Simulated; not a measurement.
Starting structure of a cell relaxation (symmetry kept):

```cif
data_structure
_symmetry_space_group_name_H-M 'P 1'
_symmetry_Int_Tables_number 1
_cell_length_a 5.7008
_cell_length_b 5.7008
_cell_length_c 5.7008
_cell_angle_alpha 137.592
_cell_angle_beta 137.592
_cell_angle_gamma 61.529
_cell_volume 83.31
loop_
_atom_site_label
_atom_site_type_symbol
_atom_site_fract_x
_atom_site_fract_y
_atom_site_fract_z
_atom_site_occupancy
Y1 Y 0.00000 0.00000 0.00000 1
Si1 Si 0.38171 0.38171 0.00000 1
Si2 Si 0.61829 0.61829 0.00000 1
Pd1 Pd 0.75000 0.25000 0.50000 1
Pd2 Pd 0.25000 0.75000 0.50000 1
```

Computed with an electronic-structure code, DFT PBEsol, scalar-relativistic, plane waves, PAW.

Settings: cutoff 420 eV, Γ-centred mesh 12×12×12 on the computed 5-atom cell, Gaussian smearing of 0.10 eV; no spin polarisation.

**Question.** What does it relax to?

**Answer.** The volume drops by 0.03 Å³/atom to 16.63 Å³/atom, and the energy falls by 0.9 meV/atom. Final structure:
Space group I4/mmm (No. 139). a = 4.098 Å, b = 4.098 Å, c = 9.901 Å, α = 90.00°, β = 90.00°, γ = 90.00°
```json
{"atom": "Y", "site": "2a", "symmetry": "4/mmm", "x": "0.0000", "y": "0.0000", "z": "0.0000"}
{"atom": "Si", "site": "4e", "symmetry": "4mm", "x": "0.0000", "y": "0.0000", "z": "0.3830"}
{"atom": "Pd", "site": "4d", "symmetry": "-4m2", "x": "0.0000", "y": "0.5000", "z": "0.2500"}
```

Timing: a run of the PBEsol cell relaxation behind this (5 atoms in its input) took 2 min on one thread of Arm Neoverse V2, with a peak memory of 0.63 GiB. Launch command: `dft run input.yaml --threads 1 --pin off --max-ram 2560MiB --backend cpu --events-out ev --progress --plain --runs-dir out`. The host was shared with other jobs. The program was a development build.
